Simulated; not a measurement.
**Trial inputs on GaAs**

The reference input for the program (plane-wave DFT with PAW):

```yaml
crystal:
  lattice:
    - [2.675063, 0.0, 0.0]
    - [0.0, 5.269478, 0.0]
    - [0.0, 0.0, 2.8221]
  atoms:
    - { symbol: Ga, position: [0.0, 0.5, 0.649387] }
    - { symbol: As, position: [0.0, 0.0, 0.000613] }
basis:
  ecutwfc: 420
kpoints:
  mp_grid: { grid: [6, 4, 6] }
hamiltonian:
  xc: pbe
scf:
  occupations: { method: gaussian, width: 0.1 }
output:
  forces: true
  stress: true
  eigenvalues: true
```

Command:

```bash
dft run input.yaml --threads 1 --pin off --max-ram 1331MiB --backend cpu --events-out ev --progress --plain --runs-dir out
```

The run converges in 8 SCF iterations on 48 irreducible k-points: pressure 0.67 GPa, largest force 0.071 eV/Å, no gap.

These settings were drawn at random to show what each does; none of the numbers is a converged property of the crystal. Each trial's input is given as a difference from the reference's; energies are extrapolated to zero smearing where there is one, and pressure is positive in compression. Charged cells sit in a uniform background, and their pressures hang on that convention.

**Question.** Trial 1:

```diff
 crystal:
   atoms:
-    - { symbol: Ga, position: [0.0, 0.5, 0.649387] }
+    - { symbol: Ga, position: [0.0747645943, 0.5, 0.649387] }
+total_charge: -0.5
 kpoints:
-  mp_grid: { grid: [6, 4, 6] }
+  mp_grid: { grid: [2, 1, 2] }
 hamiltonian:
+  dispersion: d3bjatm
 scf:
-  occupations: { method: gaussian, width: 0.1 }
+  occupations: { method: gaussian, width: 0.011 }
+  n_extra_bands: 0
+  convergence: { dr2_threshold: "1e-6 eV" }
+  max_iter: 100
```

How does this run end?

**Answer.** The program refuses the input:

```text
Error: inconsistent input (scf.n_extra_bands, scf.occupations.method): n_bands = 15 leaves no empty band above the 15 bands per channel that the deck's 28.5 electrons occupy, and the occupations search for the Fermi level (a smearing at a finite width, or tetrahedra): a level found among occupied bands alone can fill a metal as an insulator …
```

Next try, with these keys changed back:

```diff
 scf:
-  n_extra_bands: 0
```

The run converges in 14 SCF iterations on 4 irreducible k-points: pressure -8.37 GPa (with the neutralising background of the charged cell), largest force 0.561 eV/Å, no gap. It warns that the SCF threshold is loose for the forces; that the SCF threshold is loose for the stress.

**Question.** Trial 2:

```diff
-basis:
-  ecutwfc: 420
+basis: {}
 kpoints:
-  mp_grid: { grid: [6, 4, 6] }
+  mp_grid: { grid: [4, 2, 4] }
 scf:
-  occupations: { method: gaussian, width: 0.1 }
+  occupations: { method: fermi_dirac, width: "1000 K" }
```

How does this run end?

**Answer.** The run converges in 8 SCF iterations on 18 irreducible k-points: energy 147 meV per atom above the reference, pressure -0.15 GPa, largest force 0.138 eV/Å, no gap.

**Question.** Trial 3:

```diff
 basis:
-  ecutwfc: 420
+  ecutwfc: 290
+  ecutrho_ratio: 3
 kpoints:
-  mp_grid: { grid: [6, 4, 6] }
+  mp_grid: { kspacing: 1.3 }
+  band_path: { path: [VBM, CBM], npoints: 5 }
 scf:
-  occupations: { method: gaussian, width: 0.1 }
+  occupations: { method: methfessel_paxton, width: "0.02 Ry" }
+  max_iter: 300
```

What does the program give?

**Answer.** The run converges in 7 SCF iterations on 4 irreducible k-points: energy 563 meV per atom below the reference, pressure -0.66 GPa, largest force 0.637 eV/Å, no gap. It warns that the cutoff lies under the recommended one, 420 eV for these potentials.

**Question.** Trial 4:

```diff
 hamiltonian:
-  xc: pbe
+  xc: pbesol
```

What happens?

**Answer.** The run converges in 7 SCF iterations on 48 irreducible k-points: pressure -2.89 GPa, largest force 0.081 eV/Å, no gap.

**Question.** Trial 5:

```diff
 basis:
+  ecutrho_ratio: 6
 hamiltonian:
-  xc: pbe
+  xc: lda
```

What does the program give?

**Answer.** The run converges in 8 SCF iterations on 48 irreducible k-points: pressure -4.59 GPa, largest force 0.106 eV/Å, no gap.

**Question.** Trial 6:

```diff
 scf:
-  occupations: { method: gaussian, width: 0.1 }
+  occupations: { method: gaussian, width: "0.01 Ry" }
+  n_extra_bands: 2
+  self_checks: high
```

How does this run end?

**Answer.** The run converges in 7 SCF iterations on 48 irreducible k-points: energy 0.45 meV per atom below the reference, pressure 0.61 GPa, largest force 0.074 eV/Å, no gap.

**Question.** Trial 7:

```diff
 output:
+  dos: { method: smearing }
+  populations: true
```

What happens?

**Answer.** The run converges in 8 SCF iterations on 48 irreducible k-points: the reference's energy to 0.01 meV per atom, pressure 0.67 GPa, largest force 0.071 eV/Å, no gap.

**Question.** Trial 8:

```diff
+total_charge: -0.5
 basis:
-  ecutwfc: 420
+  ecutwfc: 560
 kpoints:
-  mp_grid: { grid: [6, 4, 6] }
+  mp_grid: { grid: [2, 1, 2] }
 scf:
-  occupations: { method: gaussian, width: 0.1 }
+  occupations: { method: fermi_dirac, width: 0.037 }
+  max_iter: 30
+  convergence: { dr2_threshold: "1e-8 eV" }
+accuracy: medium
```

What does the program give?

**Answer.** The run converges in 13 SCF iterations on 4 irreducible k-points: pressure -5.57 GPa (with the neutralising background of the charged cell), largest force 0.650 eV/Å, no gap. It warns that the SCF threshold is loose for the stress.

**Question.** Trial 9:

```diff
 scf:
-  occupations: { method: gaussian, width: 0.1 }
+  occupations: { method: methfessel_paxton, width: "0.1 eV/atom" }
+  self_checks: high
+  max_iter: 76
```

What does the program give?

**Answer.** The program refuses the input:

```text
Error: YAML parse error: error: line 16 column 52: unknown unit factor `eV/atom`
```

Next try, with these keys changed back:

```diff
 scf:
-  occupations: { method: methfessel_paxton, width: "0.1 eV/atom" }
+  occupations: { method: gaussian, width: 0.1 }
```

The run converges in 8 SCF iterations on 48 irreducible k-points: the reference's energy to 0.01 meV per atom, pressure 0.67 GPa, largest force 0.071 eV/Å, no gap.

**Question.** Trial 10:

```diff
 kpoints:
-  mp_grid: { grid: [6, 4, 6] }
+  mp_grid: { grid: [2, 1, 2], shift: [0.5, 0.5, 0.5] }
```

How does this run end?

**Answer.** The run converges in 17 SCF iterations on 1 irreducible k-point: energy 2.95 eV per atom above the reference, pressure 18.77 GPa, largest force 1.175 eV/Å.

**Question.** Trial 11:

```diff
+total_charge: -2
 basis:
-  ecutwfc: 420
+  ecutwfc: 190
 scf:
+  self_checks: high
```

What does the program give?

**Answer.** The run converges in 10 SCF iterations on 48 irreducible k-points: pressure -3.82 GPa (with the neutralising background of the charged cell) (unreliable at so low a cutoff), largest force 0.245 eV/Å (unreliable too), no gap. It warns that the cutoff lies under the recommended one, 420 eV for these potentials.

**Question.** Trial 12:

```diff
 kpoints:
-  mp_grid: { grid: [6, 4, 6] }
+  mp_grid: { grid: [2, 1, 2] }
 scf:
-  occupations: { method: gaussian, width: 0.1 }
+  occupations: { method: fixed }
+  max_iter: 77
+magnetization:
+  spin_polarized: true
+  initial_magnetization: 1.0
```

What happens?

**Answer.** The program refuses the input:

```text
Error: inconsistent input (scf.occupations.method, magnetization): a σ = 0 step fill (method: fixed, or a smearing width below the step floor) with no hard lock on the total moment puts the same N_el/2 bands in each spin channel, which gives a total moment of zero, but the starting moments sum to +1.0000 μB …
```

Next try, with these keys changed back:

```diff
 scf:
-  occupations: { method: fixed }
+  occupations: { method: gaussian, width: 0.1 }
```

The run converges in 15 SCF iterations on 4 irreducible k-points: energy 692 meV per atom below the reference, pressure -1.15 GPa, largest force 0.654 eV/Å, gap on the sampled k-points 1.73 eV (the reference is a metal, so it comes from the sampling or the changed settings), cell moment 0.00 μB. It warns that the count of filled bands differs between k-points; that the starting moments were lost.

Wall times with 2 atoms in the input, where recorded: PBE+D3(BJ)+ATM single point, 2.6 s; PBE single point (10 runs), 2 to 20 s each; PBEsol single point, 6.9 s; LDA single point, 7 s. They ran on one thread (processor not recorded). Each time covers all that its run computed. The program was a development build.
